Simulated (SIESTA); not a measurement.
The system is YN.

```
Y N
1.0
     0.00000    2.43850    2.43850
     2.43850    0.00000    2.43850
     2.43850    2.43850    0.00000
Y N
1 1
Direct
  0.00000 0.00000 0.00000
  0.50000 0.50000 0.50000
```

* Program: SIESTA 5.4.2
* Task: relaxation of cell and atoms
* Functional: vdW-DF
* Potentials or basis: SPMS 1.0 NC or PseudoDojo by element (PBE files)
* Basis: TZ (energy shift 0.002 Ry)
* Grid cutoff: 1200 Ry
* Energy shift: 0.002 Ry
* k mesh: 7 × 7 × 7
* Occupations: fermi-dirac, width 0.05 eV
* Spin: no spin polarisation

At the start: pressure 8.2 GPa; volume 14.50 Å³/atom.

Q: Where does the relaxation end?

A: Over 5 steps the energy falls by 17.4 meV/atom and the volume is 15.20 Å³/atom (+4.8 %); space group Fm-3m (No. 225, to 0.05 Å).

Step by step:
```tsv
step	energy change (eV)	largest force (eV/Å)	pressure (GPa)	volume (Å³)
1	0.0000	0.0000	8.18	29.00
2	-0.0052	0.0000	7.50	29.11
3	-0.0347	0.0000	0.32	30.35
4	-0.0347	0.0000	-0.05	30.42
5	-0.0347	0.0000	0.01	30.40
```

Final structure:
```
Y N
1.0
     0.00000    2.47724    2.47724
     2.47724    0.00000    2.47724
     2.47724    2.47724    0.00000
Y N
1 1
Direct
  0.00000 0.00000 0.00000
  0.50000 0.50000 0.50000
```

Caveat: the basis has no polarisation orbitals; semicore shells carry a single zeta, which can move pressures by several GPa and volumes by a few percent; the potentials were made for another functional, which shifts forces and pressure; the basis of atomic orbitals isn't converged, which shifts pressures, moduli and gaps.

Run time: the vdW-DF cell relaxation behind this (2 atoms in its input) took 6.4 min (wall time) on one thread of Arm Neoverse V2. The command was `siesta < YN.fdf > YN.out 2>&1`. The host was shared, so the time is rough.
